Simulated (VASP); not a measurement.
# MgZnO2 (P3m1) in VASP: notebook

The runs below take MgZnO2 through single point, with PBE.

Program: VASP 6.6.1. These are calculated values, not measurements. Logs are shortened: lines on timing, memory, paths and dates and some standing lists are left out, and cuts for length are marked.

## (1) The cell of the first run

Symmetry: P3m1, No. 156, trigonal system. The conventional cell has a = 3.388 Å, b = 3.388 Å, c = 5.470 Å, α = 90.00°, β = 90.00°, γ = 120.00°. Mg (site symmetry 3m) has 4 O at 2.04 to 2.11 Å as nearest neighbours. Zn (site symmetry 3m) has 4 O at 2.06 to 2.11 Å as nearest neighbours. Around O (site symmetry 3m) lie 3 Zn at 2.06 Å and 1 Mg at 2.11 Å. Around O (site symmetry 3m) lie 3 Mg at 2.04 Å and 1 Zn at 2.11 Å.

The cell comes from a database or a generator and needn't be the stable form of this composition.

## (2) Single point, PBE (strain +0.025 along x and y, +0.050 along z, atoms carried along)

INCAR

```
SYSTEM = MgZnO2
PREC = Accurate
ENCUT = 520
EDIFF = 1E-6
ISMEAR = 0
SIGMA = 0.05
LREAL = .False.
LASPH = .True.
NELM = 100
ALGO = Fast
ISIF = 2
LWAVE = .False.
LCHARG = .False.
GGA = PE
NBANDS = 21
```

KPOINTS

```
regular mesh
0
Gamma
  9 9 6
  0 0 0
```

POSCAR

```
MgZnO2
1.0
    3.3883437428      0.0000000000      0.0000000000
   -1.6941718714      2.9343917580      0.0000000000
    0.0000000000      0.0000000000      5.4695550000
Mg Zn O
1 1 2
Direct
    0.3333333333      0.6666666667      0.4967400000
    0.6666666667      0.3333333333      0.0031840000
    0.3333333333      0.6666666667      0.8827320000
    0.6666666667      0.3333333333      0.3893440000
```

Potentials or basis: VASP PAW PBE potentials, release 64 (Mg, Zn, O).

The run is started by

```
cat potpaw_PBE.64/Mg/POTCAR potpaw_PBE.64/Zn/POTCAR potpaw_PBE.64/O/POTCAR > POTCAR
mpirun -np 1 vasp_std > vasp.out
```

OUTCAR:

```text
SYSTEM = MgZnO2
   PREC = Accurate
   ENCUT = 520
   EDIFF = 1E-6
   ISMEAR = 0
   LREAL = .False.
   LASPH = .True.
   NELM = 100
   ISIF = 2
   GGA = PE

 ion  position               nearest neighbor table
   1  0.333  0.667  0.497-   4 2.04   4 2.04   4 2.04   3 2.11   2 3.33   2 3.33   2 3.33
   2  0.667  0.333  0.003-   3 2.06   3 2.06   3 2.06   4 2.11   1 3.33   1 3.33   1 3.33
   3  0.333  0.667  0.883-   2 2.06   2 2.06   2 2.06   1 2.11
   4  0.667  0.333  0.389-   1 2.04   1 2.04   1 2.04   2 2.11

  LATTYP: Found a hexagonal cell.
 ALAT       =     3.3883437428
 C/A-ratio  =     1.6142267182

  Lattice vectors:

 A1 = (   3.3883437428,   0.0000000000,   0.0000000000)
 A2 = (  -1.6941718714,   2.9343917580,   0.0000000000)
 A3 = (   0.0000000000,   0.0000000000,   5.4695550000)

Analysis of symmetry for initial positions (statically):
=====================================================================
 Subroutine PRICEL returns:
 Original cell was already a primitive cell.

 Routine SETGRP: Setting up the symmetry group for a
 hexagonal supercell.

 Subroutine GETGRP returns: Found  6 space group operations
 (whereof  6 operations were pure point group operations)
 out of a pool of 24 trial point group operations.

The static configuration has the point symmetry C_3v.

Analysis of symmetry for dynamics (positions and initial velocities):
=====================================================================
 Subroutine PRICEL returns:
 Original cell was already a primitive cell.

 Routine SETGRP: Setting up the symmetry group for a
 hexagonal supercell.

 Subroutine GETGRP returns: Found  6 space group operations
 (whereof  6 operations were pure point group operations)
 out of a pool of 24 trial point group operations.

The dynamic configuration has the point symmetry C_3v.

 Subroutine INISYM returns: Found  6 space group operations
 (whereof  6 operations are pure point group operations),
 and found     1 'primitive' translations

----------------------------------------------------------------------------------------

                                     Primitive cell

  volume of cell :      54.3823

  direct lattice vectors                    reciprocal lattice vectors
     3.388343743  0.000000000  0.000000000     0.295129443  0.170393063  0.000000000
    -1.694171871  2.934391758  0.000000000     0.000000000  0.340786126  0.000000000
     0.000000000  0.000000000  5.469555000     0.000000000  0.000000000  0.182830230

  length of vectors
     3.388343743  3.388343743  5.469555000     0.340786126  0.340786126  0.182830230

  position of ions in fractional coordinates (direct lattice)
     0.333333333  0.666666667  0.496740000
     0.666666667  0.333333333  0.003184000
     0.333333333  0.666666667  0.882732000
     0.666666667  0.333333333  0.389344000

  ion indices of the primitive-cell ions
   primitive index   ion index
                 1           1
                 2           2
                 3           3
                 4           4

----------------------------------------------------------------------------------------

 KPOINTS: regular mesh

Automatic generation of k-mesh.
 Grid dimensions read from file:
 generate k-points for:    9    9    6

 Generating k-lattice:

  Cartesian coordinates                     Fractional coordinates (reciprocal lattice)
     0.032792160  0.018932563  0.000000000     0.111111111  0.000000000  0.000000000
     0.000000000  0.037865125  0.000000000     0.000000000  0.111111111  0.000000000
     0.000000000  0.000000000  0.030471705     0.000000000  0.000000000  0.166666667

  Length of vectors
     0.037865125  0.037865125  0.030471705

  Shift w.r.t. Gamma in fractional coordinates (k-lattice)
     0.000000000  0.000000000  0.000000000

 Subroutine IBZKPT returns following result:
 ===========================================

 Found     62 irreducible k-points:

 Following reciprocal coordinates:
            Coordinates               Weight
  0.000000  0.000000  0.000000      1.000000
  0.111111  0.000000  0.000000      6.000000
  0.222222 -0.000000  0.000000      6.000000
  0.333333  0.000000  0.000000      6.000000
  0.444444 -0.000000  0.000000      6.000000
  0.111111  0.111111  0.000000      6.000000
[... 16 lines left out ...]
  0.222222  0.111111  0.166667     12.000000
 -0.111111  0.333333  0.166667     12.000000
 [... further k-points ...]
   k-points           NKPTS =     62   k-points in BZ     NKDIM =     62   number of bands    NBANDS=     21
   number of dos      NEDOS =    301   number of ions     NIONS =      4
   total plane-waves  NPLWV =  32928
   dimension x,y,z NGX =    28 NGY =   28 NGZ =   42
   dimension x,y,z NGXF=    56 NGYF=   56 NGZF=   84
   ions per type =               1   1   2
   NGX,Y,Z   is equivalent  to a cutoff of  13.74, 13.74, 12.77 a.u.
   NGXF,Y,Z  is equivalent  to a cutoff of  27.48, 27.48, 25.53 a.u.
 SYSTEM =  MgZnO2
   PREC   = accura    normal or accurate (medium, high low for compatibility)
   ISTART =      0    job   : 0-new  1-cont  2-samecut
   ICHARG =      2    charge: 1-file 2-atom 10-const
   ISPIN  =      1    spin polarized calculation?
   LNONCOLLINEAR =      F non collinear calculations
   LSORBIT =      F    spin-orbit coupling
   LASPH  =      T    aspherical Exc in radial PAW
   ENCUT  =  520.0 eV  38.22 Ry    6.18 a.u.   6.30  6.30 10.17*2*pi/ulx,y,z
   NELM   =    100;   NELMIN=  2; NELMDL= -5     # of ELM steps
   EDIFF  = 0.1E-05   stopping-criterion for ELM
[... 8 lines left out ...]
   TEBEG  =    0.0;   TEEND  =   0.0 temperature during run
   PSTRESS=    0.0 pullay stress
   NELECT =      26.0000    total number of electrons
   NUPDOWN=      -1.0000    fix difference up-down
   EMIN   =  10.00;   EMAX   =-10.00  energy-range for DOS
   EFERMI =   0.00;   METHOD = LEGACY
   ISMEAR =     0;   SIGMA  =   0.05  broadening in eV -4-tet -1-fermi 0-gaus
   EFERMI_NEDOS =   21; number of points for ismear=-14 and -15
   IALGO  =     68    algorithm
   IMIX   =      4    mixing-type and parameters
     AMIX     =   0.40;   BMIX     =  1.00
     AMIX_MAG =   1.60;   BMIX_MAG =  1.00
  volume/ion in A,a.u.               =      13.60        91.75
  Fermi-wavevector in a.u.,A,eV,Ry     =   1.280108  2.419054 22.295563  1.638678
  Thomas-Fermi vector in A             =   2.412555
   LORBIT       =      0    0 simple, 1 ext, 2 COOP (PROOUT), +10 PAW based schemes
   GGA     = PE    functional components
   LHFCALC =     F    Hartree Fock is set to
   AEXX    =    0.0000 exact exchange contribution
   IVDW    =     0    specifies the selected vdW correction
   LEPSILON=     F    determine dielectric tensor
   LRPA    =     F    only Hartree local field effects (RPA)
 non-spin polarized calculation
 RMM-DIIS sequential band-by-band and
 Gauss-broadening in eV      SIGMA  =   0.05
  energy-cutoff  :      520.00
  volume of cell :       54.38
 maximum number of plane-waves:      1486
 NGX is ok and might be reduce to    28
   NGX = 13   NGY = 13   NGZ = 21

 number of electron      26.0000001 magnetization

 Free energy of the ion-electron system (eV)
  ---------------------------------------------------
  ext. energy  EPLUGINS =         0.00000000
  ---------------------------------------------------
  free energy    TOTEN  =       -20.54079696 eV

  energy without entropy =      -20.54079696  energy(sigma->0) =      -20.54079696

 E-fermi :   0.5860     XC(G=0):  -9.6795

 val. band max:        0.3480873390   @ k =   0.0000   0.0000   0.0000
 cond. band min:       1.7921201620   @ k =   0.0000   0.0000   0.0000
 fundamental gap:      1.4440328229
 Fermi energy:         0.5860453312

 k-point     1 :       0.0000    0.0000    0.0000
  band No.  band energies     occupation
      1     -16.2638      2.00000
      2     -15.6447      2.00000
      3      -4.4846      2.00000
      4      -4.4846      2.00000
      5      -4.1513      2.00000
      6      -3.7328      2.00000
[... 13 lines left out ...]
     20      14.6938      0.00000
     21      14.6938      0.00000

 k-point     2 :       0.1111    0.0000    0.0000
  band No.  band energies     occupation
      1     -16.2152      2.00000
      2     -15.6210      2.00000
      3      -4.5011      2.00000
      4      -4.4449      2.00000
      5      -4.1212      2.00000
      6      -3.7739      2.00000
[... 13 lines left out ...]
     20      14.6482      0.00000
     21      14.8518      0.00000

 k-point     3 :       0.2222   -0.0000    0.0000
  band No.  band energies     occupation
      1     -16.0871      2.00000
      2     -15.5629      2.00000
      3      -4.5211      2.00000
      4      -4.3432      2.00000
      5      -4.0576      2.00000
      6      -3.8212      2.00000
[... 13 lines left out ...]
     20      13.4950      0.00000
     21      14.7415      0.00000

 k-point     4 :       0.3333    0.0000    0.0000
  band No.  band energies     occupation
      1     -15.9309      2.00000
      2     -15.5018      2.00000
      3      -4.5008      2.00000
      4      -4.2314      2.00000
      5      -3.9805      2.00000
      6      -3.8308      2.00000
[... 13 lines left out ...]
     20      13.2335      0.00000
     21      14.5047      0.00000

 k-point     5 :       0.4444   -0.0000    0.0000
  band No.  band energies     occupation
      1     -15.8195      2.00000
      2     -15.4678      2.00000
      3      -4.4569      2.00000
      4      -4.1675      2.00000
      5      -3.8858      2.00000
      6      -3.7799      2.00000
[... 13 lines left out ...]
     20      13.0713      0.00000
     21      14.5052      0.00000

 k-point     6 :       0.1111    0.1111    0.0000
  band No.  band energies     occupation
      1     -16.1267      2.00000
      2     -15.5800      2.00000
      3      -4.5046      2.00000
      4      -4.3888      2.00000
      5      -4.0755      2.00000
      6      -3.8087      2.00000
[... 13 lines left out ...]
     20      14.0250      0.00000
     21      14.8291      0.00000

 k-point     7 :       0.2222    0.1111    0.0000
  band No.  band energies     occupation
      1     -15.9839      2.00000
      2     -15.5208      2.00000
      3      -4.4726      2.00000
      4      -4.3022      2.00000
      5      -4.0183      2.00000
      6      -3.8241      2.00000
[... 13 lines left out ...]
     20      13.2705      0.00000
     21      14.4769      0.00000
[... 291 lines left out ...]
      1     -15.8130      2.00000
      2     -15.4725      2.00000
      3      -4.4820      2.00000
      4      -4.1702      2.00000
      5      -3.9012      2.00000
      6      -3.7744      2.00000
[... 13 lines left out ...]
     20      13.1045      0.00000
     21      14.4889      0.00000

 k-point    21 :       0.0000    0.4444    0.1667
  band No.  band energies     occupation
      1     -15.8132      2.00000
      2     -15.4723      2.00000
      3      -4.4661      2.00000
      4      -4.1710      2.00000
      5      -3.9257      2.00000
      6      -3.8262      2.00000
[... 13 lines left out ...]
     20      13.1282      0.00000
     21      14.4645      0.00000

 k-point    22 :       0.1111    0.1111    0.1667
  band No.  band energies     occupation
      1     -16.1044      2.00000
      2     -15.6040      2.00000
      3      -4.5071      2.00000
      4      -4.3918      2.00000
      5      -4.1598      2.00000
      6      -3.8230      2.00000
[... 13 lines left out ...]
     20      13.6930      0.00000
     21      15.0303      0.00000

 k-point    23 :       0.2222    0.1111    0.1667
  band No.  band energies     occupation
      1     -15.9676      2.00000
      2     -15.5369      2.00000
      3      -4.4835      2.00000
      4      -4.3050      2.00000
      5      -4.0569      2.00000
      6      -3.8629      2.00000
[... 13 lines left out ...]
     20      13.1481      0.00000
     21      14.5305      0.00000

 k-point    24 :      -0.1111    0.3333    0.1667
  band No.  band energies     occupation
      1     -15.9677      2.00000
      2     -15.5367      2.00000
      3      -4.4715      2.00000
      4      -4.3120      2.00000
      5      -4.0853      2.00000
      6      -3.8569      2.00000
[... 13 lines left out ...]
     20      13.1177      0.00000
     21      14.7151      0.00000

 [... further k-points ...]

------------------------ aborting loop because EDIFF is reached ----------------------------------------

  FORCE on cell =-STRESS in cart. coord.  units (eV):
  Direction    XX          YY          ZZ          XY          YZ          ZX
  --------------------------------------------------------------------------------------
  -------------------------------------------------------------------------------------
  Total       -3.0777008     -3.0777008     -3.9558920     -0.0000000      0.0000000      0.0000000
  in kB      -90.6733023    -90.6733023   -116.5460240     -0.0000000      0.0000000      0.0000000
  external PRESSURE =     -99.2975429 kB  Pullay stress =       0.0000000 kB

 VOLUME and BASIS-vectors are now :
 -----------------------------------------------------------------------------
  energy-cutoff  :      520.00
  volume of cell :       54.38
      direct lattice vectors                 reciprocal lattice vectors
     3.388343743  0.000000000  0.000000000     0.295129443  0.170393063  0.000000000
    -1.694171871  2.934391758  0.000000000     0.000000000  0.340786126  0.000000000
     0.000000000  0.000000000  5.469555000     0.000000000  0.000000000  0.182830230

 POSITION                                       TOTAL-FORCE (eV/Angst)
 -----------------------------------------------------------------------------------
     -0.00000      1.95626      2.71695        -0.000000      0.000000      0.093560
      1.69417      0.97813      0.01742         0.000000     -0.000000      0.159505
     -0.00000      1.95626      4.82815        -0.000000      0.000000     -0.114207
      1.69417      0.97813      2.12954        -0.000000      0.000000     -0.138858
 -----------------------------------------------------------------------------------
    total drift:                                0.000001     -0.000001      0.002085

  FREE ENERGIE OF THE ION-ELECTRON SYSTEM (eV)
  ---------------------------------------------------
  free  energy   TOTEN  =       -20.5407969643 eV

  energy  without entropy=      -20.5407969643  energy(sigma->0) =      -20.54079696
```

It took 37 s on 1 thread of Intel Xeon 6975P-C (Granite Rapids), shared host; peak memory 0.23 GiB.

Results:

| Quantity | Value |
| --- | --- |
| Free energy | -20.5408 eV |
| Pressure | -9.9 GPa |
| Largest force | 0.160 eV/Å |
| Band gap on the k mesh | 1.44 eV, direct |

Forces on the atoms (eV/Å):
```
Mg   0.000  0.000  0.094
Zn   0.000  0.000  0.160
O    0.000  0.000 -0.114
O    0.000  0.000 -0.139
```

Levels at points of the mesh, in eV from the valence-band top:
```
           k point  band 9  band 10  band 11  band 12  band 13  band 14  band 15  band 16  band 17  band 18
(0.00, 0.00, 0.00)   -0.95    -0.95    -0.18     0.00     0.00     1.44     6.21     8.15    12.70    12.70
(0.00, 0.00, 0.50)   -1.39    -0.89    -0.89    -0.05    -0.05     3.40     4.55    10.38    10.55    12.52
```

Caveat: an odd mesh through Γ misses points on the zone boundary, where band edges often lie.

## (3) Single point, PBE (strain +0.000 along x and y, -0.025 along z, atoms carried along)

INCAR

```
PREC = Accurate ; ENCUT = 520
EDIFF = 1E-6 ; ISMEAR = 0
SIGMA = 0.05 ; LREAL = F
LASPH = T ; NELM = 100
ALGO = Normal ; ISIF = 2
LWAVE = F ; LCHARG = F
GGA = PE ; NBANDS = 21
```

KPOINTS

```
regular mesh
0
Gamma
  9 9 6
```

POSCAR

```
MgZnO2
1.0
    3.3057012125      0.0000000000      0.0000000000
   -1.6528506062      2.8628212273      0.0000000000
    0.0000000000      0.0000000000      5.0788725000
Mg Zn O
1 1 2
Direct
    0.3333333333      0.6666666667      0.4967400000
    0.6666666667      0.3333333333      0.0031840000
    0.3333333333      0.6666666667      0.8827320000
    0.6666666667      0.3333333333      0.3893440000
```

Potentials or basis: VASP PAW PBE potentials, release 64 (Mg, Zn, O).

The run is started by

```
cat potpaw_PBE.64/Mg/POTCAR potpaw_PBE.64/Zn/POTCAR potpaw_PBE.64/O/POTCAR > POTCAR
mpirun -np 1 vasp_std > vasp.out
```

It took 28 s on 1 thread of Intel Xeon 6975P-C (Granite Rapids), shared host; peak memory 0.22 GiB.

Results (log left out):

```
Free energy            : -20.7003 eV
Pressure               : 2.8 GPa
Largest force          : 0.335 eV/Å
Band gap on the k mesh : 1.80 eV, direct
```

Forces on the atoms (eV/Å):
```
Mg   0.000  0.000 -0.250
Zn   0.000  0.000 -0.257
O    0.000  0.000  0.172
O    0.000  0.000  0.335
```

Stress tensor (GPa, compression positive):
```
0.98 0.00 0.00
0.00 0.98 0.00
0.00 0.00 6.37
```

Levels at points of the mesh, in eV from the valence-band top:
| k point | band 11 | band 12 | band 13 | band 14 | band 15 | band 16 |
| --- | --- | --- | --- | --- | --- | --- |
| (0.00, 0.00, 0.00) | -0.15 | 0.00 | 0.00 | 1.80 | 6.74 | 9.15 |
| (0.00, 0.00, 0.50) | -1.20 | -0.06 | -0.06 | 3.95 | 5.06 | 11.46 |

Caveat: an odd mesh through Γ misses points on the zone boundary, where band edges often lie.

(Continued in part 2 of 2.)
